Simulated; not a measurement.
# Rb$_{2}$ZrF$_{6}$: pressure and gap against volume

A database entry relaxed whole under r2SCAN (P-3m1):

```
CELL_PARAMETERS angstrom
6.12910 0.00000 0.00000
-3.06455 5.30796 0.00000
0.00000 0.00000 4.76165
ATOMIC_POSITIONS crystal
Rb 0.33333 0.66667 0.69751
Rb 0.66667 0.33333 0.30249
Zr 0.00000 0.00000 0.00000
F 0.15916 0.84084 0.23102
F 0.15916 0.31833 0.23102
F 0.68167 0.84084 0.23102
F 0.84084 0.15916 0.76898
F 0.31833 0.15916 0.76898
F 0.84084 0.68167 0.76898
```

The cell was scaled uniformly, its shape held, and the atoms relaxed at each volume with plane-wave PAW DFT (r2SCAN, 500 eV, 6×6×6 Γ-centred mesh, fermi-dirac occupations of width 0.020 eV; no spin, no spin-orbit coupling). One row is withheld.

```json
{"volume (Å³/atom)": "16.180", "energy over the lowest (meV/atom)": "6.3", "pressure (GPa)": "2.10", "gap over mesh and path (eV)": "7.620"}
{"volume (Å³/atom)": "16.524", "energy over the lowest (meV/atom)": "2.7", "pressure (GPa)": "1.30", "gap over mesh and path (eV)": "7.617"}
{"volume (Å³/atom)": "16.868", "energy over the lowest (meV/atom)": "0.6", "pressure (GPa)": "0.60", "gap over mesh and path (eV)": "7.607"}
{"volume (Å³/atom)": "17.212", "energy over the lowest (meV/atom)": "0.0", "pressure (GPa)": "-0.01", "gap over mesh and path (eV)": "7.611"}
{"volume (Å³/atom)": "17.557", "energy over the lowest (meV/atom)": "0.6", "pressure (GPa)": "-0.51", "gap over mesh and path (eV)": "7.617"}
{"volume (Å³/atom)": "17.901", "energy over the lowest (meV/atom)": "?", "pressure (GPa)": "?", "gap over mesh and path (eV)": "?"}
{"volume (Å³/atom)": "18.245", "energy over the lowest (meV/atom)": "4.7", "pressure (GPa)": "-1.38", "gap over mesh and path (eV)": "7.602"}
```

Problem. Fit the pressures of the other rows to the third-order Birch-Murnaghan form.

Solution. With f = [(V₀/V)^(2/3) − 1]/2 and P = 3B₀f(1 + 2f)^(5/2)[1 + 3(B₀′ − 4)f/2], least squares gives V₀ = 17.21 Å³ an atom, B₀ = 28.2 GPa and B₀′ = 6.1; the rows miss the fit by 0.01 GPa. The slope of the energies differs from these pressures by less than 0.05 GPa.

Problem. How does the gap move with volume?

Solution. It runs from 7.62 eV at the smallest volume to 7.60 eV at the largest, not along one parabola, so no one slope is given.

Problem. What does the withheld row hold?

Solution. The fit gives -0.98 GPa at 17.901 Å³; the run gave -0.98 GPa and 2.2 meV an atom. Its gap is 7.606 eV.

Caveats: the shape of the cell was held, so B₀ is an upper bound where the axes differ in stiffness; 0 K, fixed nuclei; the symmetry was kept, and this need not be the phase that is stable at 0 K; one mesh for all volumes; r2SCAN gaps lie as a rule under measured ones; pressure is positive in compression.

Cost: 8 timed runs behind this (inputs of 9 atoms) took 8.8 to 19 s of wall time each (median 16 s), on 4 threads of AMD EPYC 9R45 (Zen 5). Launch command: `dft run input.yaml --threads 4 --pin off --max-ram 10240MiB --backend cpu --events-out ev --progress --plain --runs-dir out`. The hosts were shared with other jobs. The program was a development build.
